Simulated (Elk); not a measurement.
Structure from Materials Project entry mp-1059 (possibly hypothetical), not relaxed further.

A run on NdCd: DFT, PBE+U, all-electron APW+lo, Dirac cores, scalar-relativistic bands with second-variational spin-orbit coupling (Elk 11.2.3 with local patches). The input:

```
tasks
  0
  110
  115
  15

xctype
  20

rgkmax
  8.0

gmaxvr
  16.0

lmaxapw
  10

lmaxo
  7

lmaxi
  3

nrmtscf
  2.0

nempty
  10

epspot
  1e-06

epsengy
  1e-05

maxscl
  120

hmaxvr
  6.0

lradstp
  4

swidth
  0.001

reducebf
  0.5

spinpol
  .true.

cmagz
  .true.

tforce
  .true.

spinorb
  .true.

sppath
  './'

avec
  7.26525517499 0.00000000000 0.00000000000
  0.00000000000 7.26525517499 0.00000000000
  0.00000000000 0.00000000000 7.26525517499

atoms
  2
  'Nd.in'
  1
  0.500000000000 0.500000000000 0.500000000000   0.000 0.000 -0.500
  'Cd.in'
  1
  0.000000000000 0.000000000000 0.000000000000   0.000 0.000 0.000

ngridk
  8 8 8

dft+u
  1 1
  1 3 0.220496 0.022050
```

Sphere radii set in the species files: Nd 2.80, Cd 2.60 bohr.

Total energy and RMS change of the potential by loop (first and last loops):

```csv
loop,E (Ha),RMS ΔV (Ha)
1,-15223.904624,–
2,-15225.057805,2.56e+00
3,-15214.134472,2.57e+00
4,-15221.707650,2.25e+00
5,-15234.778132,2.15e+00
113,-15226.123950,2.80e-06
114,-15226.125320,4.68e-06
115,-15226.121259,2.85e-05
116,-15226.130141,6.10e-05
117,-15226.119682,1.21e-04
118,-15226.125473,3.09e-05
119,-15226.123921,1.32e-05
120,-15226.124172,–
```

Task: Is the run sound, and if not, why?

Result: No. The loop stopped after 120 iterations without meeting its targets.

Timing: the Elk run behind this (2 atoms in its input) lasted 16 min of wall time on one thread (processor not recorded). Launch command: `OMP_NUM_THREADS=1 elk`.
